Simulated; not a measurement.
A plane-wave DFT run (scalar-relativistic PAW potentials unless the input names others): input and command.

```yaml
crystal:
  lattice:
    - [-2.5033799418, 2.5033799418, 1.1927725823]
    - [2.5033799418, -2.5033799418, 1.1927725823]
    - [2.5033799418, 2.5033799418, -1.1927725823]
  atoms:
    - { symbol: Si, position: [0.25, 0.75, 0.5] }
    - { symbol: Si, position: [0.5, 0.5, 0.0] }
basis:
  ecutwfc: 500
kpoints:
  mp_grid: { grid: [1, 1, 1] }
hamiltonian:
  xc: r2scan
scf:
  occupations: { method: gaussian, width: 0.15 }
  max_iter: 100
output:
  forces: true
  eigenvalues: true
  stress: true
```

```bash
dft run input.yaml --threads 1 --pin off --max-ram 2560MiB --backend cpu --events-out ev --progress --plain --runs-dir out
```

Abridged log:
```
Basis set: ecut = 500 eV, 757 PW (Γ), exchange–correlation on 120×120×120 points (64 copies of the dense FFT grid, shifted against one another)
Bands: 8, of which v1, the nominal top of the filled ones, is band 4 counted from 1 (3 counted from 0)
Symmetry: 16 space group operations
k-points: 1
SCF iter   1: F=—  HF=-1282.693303 eV  |F-HF|=—  |Δ(HF+E_count)|=         —  Δρ=3.42e-2  dr2=4.22e-1  dr2_τ=1.03e-2  ethr=1.77e-3  ⟨swp⟩=5.0  Hψ=65  notcnv=0
SCF iter   2: F=—  HF=-1282.873312 eV  |F-HF|=—  |Δ(HF+E_count)|=   1.80e-1  Δρ=1.64e-2  dr2=9.13e-2  dr2_τ=8.48e-4  ethr=1.77e-3  ⟨swp⟩=3.0  Hψ=24  notcnv=0
SCF iter   3: F=—  HF=-1282.898779 eV  |F-HF|=—  |Δ(HF+E_count)|=   2.55e-2  Δρ=1.32e-3  dr2=3.59e-4  dr2_τ=8.56e-6  ethr=1.14e-3  ⟨swp⟩=3.0  Hψ=14  notcnv=0
SCF iter   4: F=—  HF=-1282.899002 eV  |F-HF|=—  |Δ(HF+E_count)|=   2.22e-4  Δρ=1.22e-4  dr2=3.85e-6  dr2_τ=5.42e-7  ethr=4.49e-6  ⟨swp⟩=3.0  Hψ=12  notcnv=0
SCF iter   5: F=—  HF=-1282.899003 eV  |F-HF|=—  |Δ(HF+E_count)|=   1.58e-6  Δρ=2.69e-5  dr2=1.34e-7  dr2_τ=1.17e-8  ethr=4.81e-8  ⟨swp⟩=2.0  Hψ=12  notcnv=0
SCF iter   6: F=-1282.899003 eV  HF=-1282.899003 eV  |F-HF|=5.20e-10  |Δ(HF+E_count)|=   1.03e-7  Δρ=1.68e-6  dr2=3.66e-10  dr2_τ=1.11e-11  ethr=1.25e-9  ⟨swp⟩=5.0  Hψ=48  notcnv=0
SCF 1 converged in 6 iterations: F = -1282.899003 eV  dr2 = 3.66e-10
SCF converged after 6 iterations
Free energy (F): -1282.899003 eV
Harris-Foulkes:  -1282.899003 eV  (|F-HF|=5.20e-10)
Internal energy: -1282.899003 eV  (E = F + TS)
E sigma→0 (E₀):  -1282.899003 eV
Fermi energy:    8.927299 eV
--- Forces (eV/Å), atoms counted from 1 ---
  atom   1  Si     0.00000000     0.00000000     0.00000000
  atom   2  Si     0.00000000     0.00000000     0.00000000
--- Stress (GPa, compression-positive) ---
      145.199666       0.000000       0.000000
        0.000000     145.199666       0.000000
        0.000000       0.000000    -245.816498
  P = ⅓ Tr σ = 14.8609 GPa (148.609 kbar)
```

Task: Find the fault.

Result: The fault is one k-point for a small cell (kpoints.mp_grid.grid: [22, 22, 22] → [1, 1, 1], the first being the value of the sound run). Setting it back cures it. The run converged all the same, with an energy at zero smearing 2.9 eV/atom below the reference's, pressure 14.86 GPa, largest force 0.000 eV/Å, gap on the mesh 5.09 eV, so convergence alone doesn't show that an input is right. A reference run from the same start on usual settings converged with pressure 4.30 GPa, largest force 0.000 eV/Å, no gap on the mesh.

Time: 1.2 s on 1 thread of Intel(R) Xeon(R) Platinum 8259CL CPU @ 2.50GHz (Skylake/Cascade Lake), with other jobs on the host, peak memory 0.41 GiB.